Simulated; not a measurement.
# Vibrations of CaCd (Pm-3m) by finite displacements

```yaml
crystal:
  lattice:
    - [3.76996, 0.00000, 0.00000]
    - [0.00000, 3.76996, 0.00000]
    - [0.00000, 0.00000, 3.76996]
  atoms:
    - { symbol: Ca, position: [0.00000, 0.00000, 0.00000] }
    - { symbol: Cd, position: [0.50000, 0.50000, 0.50000] }
```

The conventional cell has a = 3.770 Å, b = 3.770 Å, c = 3.770 Å, α = 90.00°, β = 90.00°, γ = 90.00°. Ca (atom 1) has 8 Cd at 3.26 Å as nearest neighbours. Around Cd (atom 2) lie 8 Ca at 3.26 Å.

Computed, not measured; unless marked otherwise by PBEsol, all-electron LAPW, scalar-relativistic. k mesh 10×10×10, Fermi-Dirac smearing of 0.050 eV, basis error target 1 meV/atom. The cell was relaxed by PAW under this functional. This phase needn't be the one found at ambient conditions.

Atoms are displaced by 0.01 Å in the smallest supercells that hold the wave vectors of a 2×2×2 mesh. Negative values stand for unstable modes.

Task: What are the phonon energies at the solved wave vectors, in THz?

Result: 

| q | point | modes (THz) |
| --- | --- | --- |
| 0.000 0.000 0.000 | Gamma | 4.49 (×3) |
| 0.500 0.000 0.000 | X | 2.07, 2.39 (×2), 4.02 (×2), 5.21 |
| 0.500 0.500 0.000 | M | 1.09 (×2), 2.48, 3.58, 5.46 (×2) |
| 0.500 0.500 0.500 | R | 2.06 (×3), 5.46 (×3) |

Task: Is the structure dynamically stable at these wave vectors?

Result: Yes, no mode is unstable there; wave vectors off this mesh aren't tested.

Task: How do the optical zone-centre modes decompose, and which are active?

Result: Point group m-3m: Γ_opt = T1u.

```csv
label,THz,activity,mostly
T1u,4.49,IR,Ca (74 %)
```

In a metal the activity is that of symmetry alone; free carriers screen the infrared modes.

Task: How well do frozen-core PAW files reproduce these all-electron values?

Result: With a cutoff of 420 eV and displacements of 0.0025 Å, the r.m.s. difference over the modes is 0.0 cm⁻¹; the largest difference is 69.0 (PAW) against 69.0 cm⁻¹ (LAPW).

Task: The cell is scaled evenly to 52.509 and 54.653 Å³ (from 53.581), with free atoms relaxed and the shape held. What are the mode Grüneisen parameters γ = −d ln ω/d ln V?

Result: For the highest mode, 187.7 cm⁻¹ in the small cell and 177.0 in the large one give γ ≈ 1.47. From the change of the dynamical matrix on each mode:

```csv
point,cm⁻¹,γ
Gamma,149.6,1.74
X,69.0,1.87
X,79.8,1.69
X,134.0,1.54
X,173.8,1.69
M,36.4,-0.06
M,82.6,1.63
M,119.4,1.58
M,182.1,1.55
R,68.6,2.06
R,182.3,1.47
```

Weighted by the modes' heat capacities at 300 K, the mean on this mesh is 1.43; it moves with the q mesh, and a coarse one overweights the zone boundary. Rows under −0.05 (1 here) are modes that soften under compression and pull towards negative thermal expansion.

Caveats: responses of metals move with mesh and smearing; the frozen-core PAW files of the compared runs were fitted under PBE, their cores solved anew for this functional.

Of two of the runs behind this (PBEsol phonon), the shorter took 2.2 min of wall time and the longer 5.9 min, on one thread of Intel Xeon 6975P-C (Granite Rapids). Launch command: `dft run input.yaml --threads 1 --pin off --max-ram 3072MiB --backend cpu --events-out ev --progress --plain --runs-dir out`. The hosts were shared, so the times are rough. The program was a development build.
